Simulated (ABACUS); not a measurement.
**TlSn under changes of volume**

One of the cells (28.582 Å³/atom); the others are scaled copies at fixed shape and fractional positions:

```
CELL_PARAMETERS angstrom
3.61473 0.00000 0.00000
0.00000 3.61473 0.00000
0.00000 0.00000 4.37500
ATOMIC_POSITIONS crystal
Tl 0.00000 0.00000 0.00000
Sn 0.50000 0.50000 0.50000
```

- Program: ABACUS 3.10.1
- Functional: PBE
- Potentials or basis: PseudoDojo NC SR 0.4.1 PBE standard
- Cutoff: 993 eV
- Density cutoff: 3973 eV
- Basis: plane waves
- k mesh: 7 × 7 × 6
- Occupations: fermi-dirac, width 0.05 eV
- Spin: no spin polarisation

| volume (Å³/atom) | energy over the lowest point (meV/atom) | pressure (GPa) |
| --- | --- | --- |
| 26.868 | 30.55 | 4.2 |
| 27.439 | 17.70 | 3.1 |
| 28.011 | 8.66 | 2.1 |
| 28.582 | ? | ? |
| 29.154 | 0.20 | 0.4 |
| 29.726 | 0.00 | -0.3 |
| 30.297 | 2.05 | -0.9 |

Task: What does the run at 28.582 Å³/atom give?

Result: Energy over the lowest point 2.96 meV/atom; pressure 1.2 GPa.

Worked out: A Birch-Murnaghan fit of order 3 (a polynomial in V^(-2/3)) to the other rows has its minimum at 29.48 Å³/atom with B0 = V·E''(V) = 34 GPa and B' = 5.9 at fixed shape and positions, which overstates the stiffness. It gives 2.97 meV/atom at 28.582 Å³/atom, against the run's 2.96, and -dE/dV = 1.2 GPa, against 1.2.

Energies are extrapolated to zero smearing.

Cost: 7 timed runs behind this (PBE equation of state; inputs of 2 atoms) took 17 to 18 s of wall time each (median 17 s), on 4 MPI ranks of Intel Xeon Platinum 8175M (Skylake/Cascade Lake). Launch command: `OMP_NUM_THREADS=1 mpirun -np 4 abacus > log`. The hosts were shared, so the times are rough.
